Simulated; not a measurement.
## Choice of functional: ZrOs

```
Zr Os
1.0
     3.27649    0.00000    0.00000
     0.00000    3.27649    0.00000
     0.00000    0.00000    3.27649
Zr Os
1 1
Direct
  0.50000 0.50000 0.50000
  0.00000 0.00000 0.00000
```

Atom numbers follow the list: Zr1, Os2.

Conventional cell: a = 3.276 Å, b = 3.276 Å, c = 3.276 Å, α = 90.00°, β = 90.00°, γ = 90.00°. Zr (atom 1) has 8 Os at 2.84 Å as nearest neighbours. Os (atom 2) is surrounded by 8 Zr at 2.84 Å.

The cell is the one relaxed in the Materials Project (mp-11541), not relaxed further here; entries there can be hypothetical.

Spin–orbit coupling is left out, though it moves levels of the heavy atoms by tenths of an eV or more.

One fixed cell is solved with several functionals by full-potential LAPW, scalar-relativistically. A positive pressure means that the functional wants a larger cell.

Settings: a Γ-centred 11×11×11 k mesh, Fermi–Dirac smearing of 0.05 eV, basis error target 0.25 meV/atom, no spin polarisation.

Question: Order the settings by the pressure that they give at this fixed cell, lowest first.
A. PBE
B. LDA
C. r²SCAN
D. PBEsol

Answer: B (-9.88 GPa), D (-5.72 GPa), C (-0.68 GPa), A (1.15 GPa).

| setting | P (GPa) | lowest level at Γ above −25 eV, from the valence-band top or, without a gap, the Fermi level (eV) |
| --- | --- | --- |
| PBE | 1.15 | -7.84 |
| LDA | -9.88 | -7.83 |
| PBEsol | -5.72 | -7.85 |
| r²SCAN | -0.68 | -8.32 |

Run times: 4 timed runs behind this (inputs of 2 atoms) took 26 to 39 s of wall time each, on one thread (processor not recorded). The program was a development build.
